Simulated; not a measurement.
AlGaN2 (P3m1) from a database of computed structures: a one-shot G0W0 calculation (G0W0@r2SCAN with 70 empty bands, a screening cutoff of 80 eV and a 6×6×4 mesh). The geometry is the r2SCAN minimum.

The input:
```yaml
crystal:
  lattice:
    - [3.1434241443, 0.0, 0.0]
    - [-1.5717120722, 2.7222851639, 0.0]
    - [0.0, 0.0, 5.0929817102]
  atoms:
    - { symbol: Al, position: [0.0, 0.0, 0.9993285622] }
    - { symbol: Ga, position: [0.6666666667, 0.3333333333, 0.4973266708] }
    - { symbol: "N", position: [0.6666666667, 0.3333333333, 0.1121797162] }
    - { symbol: "N", position: [0.0, 0.0, 0.6275650607] }
kpoints:
  mp_grid: { grid: [6, 6, 4] }
hamiltonian:
  xc: r2scan
scf:
  occupations: { method: fixed }
gw:
  n_empty_bands: 70
  ecut_chi: 80
  qp_bands: [v2, c2]
  qp_kpoints: band_edges
  screening: { model: contour_deformation }
```

Command: `dft run input.yaml --threads 2 --pin off --max-ram 3686MiB --backend cpu --events-out ev --progress --plain --runs-dir out`. It took 56 s on 2 threads of Arm Neoverse V1 (shared host), load about 0.3 per core; peak host memory 0.42 GiB.

What the program printed (shortened):
```
Pseudopotential: Al, paw, valence charge 3, recommended cutoff 500 eV (meta_gga)
Pseudopotential: Ga, paw, valence charge 13, recommended cutoff 500 eV (meta_gga)
Pseudopotential: N, paw, valence charge 5, recommended cutoff 500 eV (meta_gga)
Functional definition: r2SCAN
Crystal: 4 atoms, lattice volume = 43.582 Å³
Basis set: ecut = 500 eV, 1099 PW (Γ)
Bands: 17, of which v1, the nominal top of the filled ones, is band 13 counted from 1 (12 counted from 0)
Symmetry: 6 space group operations
Space group: P3m1 (ITA 156)
k-points: 24 of 144 (time reversal used)
SCF converged after 8 iterations
Free energy (F): -5104.838823 eV
Fermi energy:    8.317764 eV
--- G₀W₀: contour deformation, 6 samples at zero and on the imaginary axis and 2 off it, 144 q-points, 70 empty bands' worth ---
    ik  band        ε_KS         Σx   Σc(E_QP)       V_xc       Z   E_QP_lin       E_QP  E_QP is
     0    12      8.3178   -23.4017     3.2838   -19.8914  0.7958     8.0908     8.0913  root
     0    13      8.3178   -23.4017     3.2838   -19.8914  0.7958     8.0908     8.0913  root
     0    14     11.7118   -10.5871    -3.5960   -15.0144  0.8274    12.5475    12.5431  root
     0    15     14.5703    -8.6433    -4.1508   -13.5278  0.8315    15.3081    15.3040  root
     1    12      8.2248   -23.4216     3.3019   -19.8792  0.7954     7.9838     7.9843  root
     1    13      8.2248   -23.4216     3.3019   -19.8792  0.7954     7.9838     7.9843  root
     1    14     12.7486   -11.0207    -3.6258   -15.5833  0.8212    13.6914    13.6853  root
     1    15     14.6777    -8.7235    -4.1594   -13.6484  0.8278    15.4479    15.4432  root
     2    12      8.1113   -23.4794     3.3169   -19.9059  0.7950     7.8542     7.8547  root
     2    13      8.1113   -23.4794     3.3169   -19.9059  0.7950     7.8542     7.8547  root
     2    14     13.8037   -10.6706    -4.0255   -15.7345  0.8187    14.8507    14.8421  root
     2    15     14.6378    -9.0943    -4.0600   -13.9636  0.8196    15.4526    15.4471  root
     3    12      7.9925   -22.6837     3.3349   -19.0918  0.7945     7.7349     7.7355  root
     3    13      8.0743   -23.0974     3.3395   -19.5062  0.7949     7.8221     7.8226  root
     3    14     13.1351   -10.9165    -3.6756   -15.5437  0.8190    14.0932    14.0867  root
     3    15     15.7014    -8.7862    -4.2818   -13.9051  0.8245    16.5444    16.5384  root
     4    12      7.7021   -22.6731     3.3787   -18.9836  0.7939     7.3904     7.3913  root
     4    13      7.8912   -22.9879     3.3564   -19.3543  0.7943     7.6133     7.6140  root
     4    14     13.6937   -10.5952    -3.8337   -15.4034  0.8170    14.6756    14.6682  root
     4    15     15.7925    -8.9257    -4.3128   -14.0960  0.8207    16.6566    16.6500  root
     6    12      7.5755   -22.4133     3.3900   -18.6990  0.7934     7.2502     7.2512  root
     6    13      7.9322   -23.0857     3.3589   -19.4520  0.7945     7.6567     7.6573  root
     6    14     13.6541   -10.5411    -3.8227   -15.3277  0.8173    14.6252    14.6180  root
     6    15     15.7458    -8.9132    -4.3184   -14.1053  0.8191    16.6265    16.6196  root
     7    12      7.1522   -21.8844     3.4204   -18.0920  0.7917     6.7790     6.7803  root
     7    13      7.6222   -22.6589     3.4376   -18.9171  0.7932     7.3171     7.3179  root
     7    14     14.4525    -8.8757    -4.0672   -13.7214  0.8243    15.2359    15.2309  root
     7    15     15.1725    -7.6670    -4.2055   -12.5970  0.8247    15.9015    15.8970  root
     8    12      7.3240   -22.3628     3.4505   -18.5653  0.7919     6.9760     6.9771  root
     8    13      7.3571   -22.4471     3.4656   -18.6418  0.7922     7.0164     7.0174  root
     8    14     13.7642    -7.6055    -4.0033   -12.2317  0.8331    14.3900    14.3871  root
     8    15     15.3629    -8.0819    -4.1737   -12.8998  0.8252    16.0106    16.0070  root
     9    12      6.6312   -21.5787     3.6487   -17.4812  0.7888     6.1803     6.1823  root
     9    13      6.9501   -22.4088     3.4909   -18.5331  0.7904     6.5638     6.5652  root
     9    14     14.0865    -7.8222    -4.0215   -12.5159  0.8291    14.7622    14.7587  root
     9    15     14.4175    -8.2370    -3.9953   -12.8571  0.8292    15.0453    15.0423  root
  […]
```

The points are ik 0 = (0, 0, 0) (Γ), ik 1 = (0, 0, 1/4), ik 2 = (0, 0, -1/2), ik 3 = (0, 1/6, 0), ik 4 = (0, 1/6, 1/4), ik 6 = (0, 1/6, -1/4), ik 7 = (0, 1/3, 0), ik 8 = (0, 1/3, 1/4), ik 9 = (0, 1/3, -1/2), ik 10 = (0, 1/3, -1/4), ik 11 = (0, -1/2, 0), ik 12 = (0, -1/2, 1/4); band 13 is the last filled one.

G0W0 moves the gap on the mesh from 3.39 eV (r2SCAN) to 4.45 eV (direct at Γ). Renormalisation factors Z lie between 0.78 and 0.84. G0W0 here is at a finite number of bands, screening cutoff and k mesh, not at the basis limit.

No spin polarisation and no zero-point or thermal motion.

With a shallow d shell on the cation, G0W0 converges slowly in bands and cutoff, so these values are in doubt.
